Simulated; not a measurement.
Runs of the program on HCl. The structure is orthorhombic, space group Fmmm (No. 69). Conventional cell: a = 5.030 Å, b = 5.350 Å, c = 5.710 Å, α = 90.00°, β = 90.00°, γ = 90.00°. Around Cl (site symmetry mmm) lie 6 H at 2.52 to 2.85 Å. Around H (site symmetry mmm) lie 6 Cl at 2.52 to 2.85 Å.

| screening (1/Å) | gap on the mesh (eV) | pressure (GPa) |
| --- | --- | --- |
| 0.2 | 0.58 | (a) |
| 0.6 | 0.15 | -9.9 |
| 0.1 | 0.82 | -10.7 |
| 0.4 | (b) | -10.3 |
| 0.15 | 0.68 | -10.7 |

Alike in all rows: task single point; level HSE06 form with a typed share of exact exchange; potentials or basis built-in PAW; no spin polarisation; cell as given; k mesh 5 × 5 × 5; cutoff (eV) 420; smearing fermi-dirac 0.05 eV.

Question: Estimate the missing entries.

Answer: (a) -10.6; (b) 0.31.

Caveats: odd divisions of the mesh miss points on the zone boundary, where band edges often lie, so the gap on the mesh can be too wide; the PAW data sets come from PBE, with cores solved anew for the run's functional, which leaves a small shift of forces and pressure; the thresholds are loose for stress.

A k mesh can miss the band edges.

Run times: 5 timed runs behind this (inputs of 2 atoms) took 20 to 21 s of wall time each (median 21 s), on 2 threads of Intel Xeon Platinum 8259CL (Skylake/Cascade Lake). The hosts were shared with other jobs. The program was a development build.
